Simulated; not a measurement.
A plane-wave DFT run (scalar-relativistic PAW potentials unless the input names others): input and command.

```yaml
crystal:
  lattice:
    - [2.8252135038, 0.0, 0.0]
    - [-1.4126067519, 2.4467066654, 0.0]
    - [0.0, 0.0, 4.1570301886]
  atoms:
    - { symbol: W, position: [0.6666666667, 0.3333333333, 0.5] }
    - { symbol: "N", position: [1.0, 0.0, 0.81824904] }
    - { symbol: "N", position: [1.0, 0.0, 0.18175096] }
basis:
  xc_grid: 4
kpoints:
  mp_grid: { grid: [12, 12, 8] }
hamiltonian:
  xc: revpbe
scf:
  occupations: { method: gaussian, width: 0.05 }
output:
  forces: true
  eigenvalues: true
  stress: true
```

```bash
dft run input.yaml --threads 1 --pin off --max-ram 2560MiB --backend cpu --events-out ev --progress --plain --runs-dir out
```

Abridged log:
```
Pseudopotentials: kind: paw
Pseudopotential: W, paw, valence charge 14, recommended cutoff 420 eV (normal)
Pseudopotential: N, paw, valence charge 5, recommended cutoff 420 eV (normal)
Functional definition: revPBE
Crystal: 3 atoms, lattice volume = 28.735 Å³
Basis set: ecut = 420 eV, 577 PW (Γ), exchange–correlation on 80×80×120 points (64 copies of the dense FFT grid, shifted against one another)
Bands: 16, of which v1, the nominal top of the filled ones, is band 12 counted from 1 (11 counted from 0)
Symmetry: 12 space group operations
Space group: P-6m2 (ITA 187), of the structure as read, at distance tolerance 3.1e-5 Å
k-points: 95 of 1152 (time reversal used)
Initial density: superposition of atomic densities (neutral atoms: chi_scale 0, normalization atom), corrected by the library's trained network
Initial wavefunctions: pseudopotential atomic-orbital guess
Functional: x = revpbe(κ = 1.245, μ = 0.21951497), c = pbe(β = 0.06672455)
SCF iter   1: F=—  HF=-11164.388676 eV  |F-HF|=—  |Δ(HF+E_count)|=         —  Δρ=1.37e-2  dr2=6.39e-2  ethr=1.77e-3  ⟨swp⟩=6.0  Hψ=8242  notcnv=0
SCF iter   2: F=—  HF=-11164.381771 eV  |F-HF|=—  |Δ(HF+E_count)|=   6.90e-3  Δρ=5.32e-3  dr2=6.56e-3  ethr=2.66e-4  ⟨swp⟩=2.0  Hψ=2594  notcnv=0
SCF iter   3: F=—  HF=-11164.382280 eV  |F-HF|=—  |Δ(HF+E_count)|=   5.09e-4  Δρ=9.89e-4  dr2=1.41e-4  ethr=2.73e-5  ⟨swp⟩=2.2  Hψ=1940  notcnv=0
SCF iter   4: F=—  HF=-11164.382390 eV  |F-HF|=—  |Δ(HF+E_count)|=   1.10e-4  Δρ=2.11e-4  dr2=3.50e-6  ethr=5.86e-7  ⟨swp⟩=2.0  Hψ=2246  notcnv=0
SCF iter   5: F=—  HF=-11164.382392 eV  |F-HF|=—  |Δ(HF+E_count)|=   1.84e-6  Δρ=3.43e-5  dr2=9.40e-8  ethr=1.46e-8  ⟨swp⟩=2.0  Hψ=2526  notcnv=0
SCF iter   6: F=-11164.382392 eV  HF=-11164.382392 eV  |F-HF|=4.43e-9  |Δ(HF+E_count)|=   2.63e-7  Δρ=3.75e-6  dr2=2.52e-9  ethr=3.92e-10  ⟨swp⟩=3.4  Hψ=6723  notcnv=0
SCF 1 converged in 6 iterations: F = -11164.382392 eV  dr2 = 2.52e-9
SCF converged after 6 iterations
Free energy (F): -11164.382392 eV
Harris-Foulkes:  -11164.382392 eV  (|F-HF|=4.43e-9)
Internal energy: -11164.382392 eV  (E = F + TS)
E sigma→0 (E₀):  -11164.382392 eV
Entropy (-TS):    0.000000 eV ( 0.000 meV/atom)
Fermi energy:    17.707898 eV
--- Forces (eV/Å), atoms counted from 1 ---
  atom   1  W      0.00000000     0.00000000     0.00000000
  atom   2  N      0.00000000     0.00000000     0.76890708
  atom   3  N      0.00000000     0.00000000    -0.76890708
--- Stress (GPa, compression-positive) ---
       23.187954       0.000000       0.000000
        0.000000      23.187954       0.000000
        0.000000       0.000000     -40.273059
  P = ⅓ Tr σ = 2.0343 GPa (20.343 kbar)
```

Apart from outputs and empty bands, the input differs from a reference run on usual settings in basis.xc_grid: not typed → 4; hamiltonian.xc: "pbe" → "revpbe"; basis.ecutwfc: 420 → not typed. The reference, at the same geometry (not necessarily relaxed), gave pressure -1.57 GPa, largest force 0.785 eV/Å, gap on the mesh 0.31 eV. This run converged in 6 SCF iterations (reference: 6) with a total energy on another zero, pressure 2.03 GPa, largest force 0.769 eV/Å, gap on the mesh 0.30 eV.

The run took 2 s on 1 thread of Intel(R) Xeon(R) 6975P-C (Granite Rapids), with other jobs on the host, peak memory 0.43 GiB.